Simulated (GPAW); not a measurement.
ZnSe (Stilleite): equation of state with OLYP

The system is ZnSe (Stilleite).

```
Se Zn
1.0
     4.00760    0.00000    0.00000
     2.00380    3.47068    0.00000
     2.00380    1.15689    3.27219
Se Zn
1 1
Direct
  0.75000 0.75000 0.75000
  0.00000 0.00000 0.00000
```

| Quantity | Value |
| --- | --- |
| Program | GPAW 26.7.0 |
| Task | equation of state |
| Functional | OLYP |
| Potentials or basis | PAW data sets generated in the run's folder for this functional |
| Cutoff | 600 eV |
| Basis | pw |
| k mesh | 7 × 7 × 7 |
| Occupations | fermi-dirac, width 0.05 eV |
| Spin | no spin polarisation |

* Equilibrium volume: 24.73 Å³/atom (rough: see the caveat)
* Bulk modulus: 48 GPa (rough)

Energy against volume, from the lowest point:
| volume (Å³/atom) | energy (meV/atom) |
| --- | --- |
| 21.391 | 85.09 |
| 21.846 | 60.47 |
| 22.301 | 40.59 |
| 22.757 | 25.01 |
| 23.212 | 13.29 |
| 23.667 | 5.06 |
| 24.122 | 0.00 |

Run time: 86 s on 1 thread of Arm Neoverse V1 (shared host), peak memory 0.24 GiB.

Caveat: the minimum lies near or beyond the end of the volumes run.
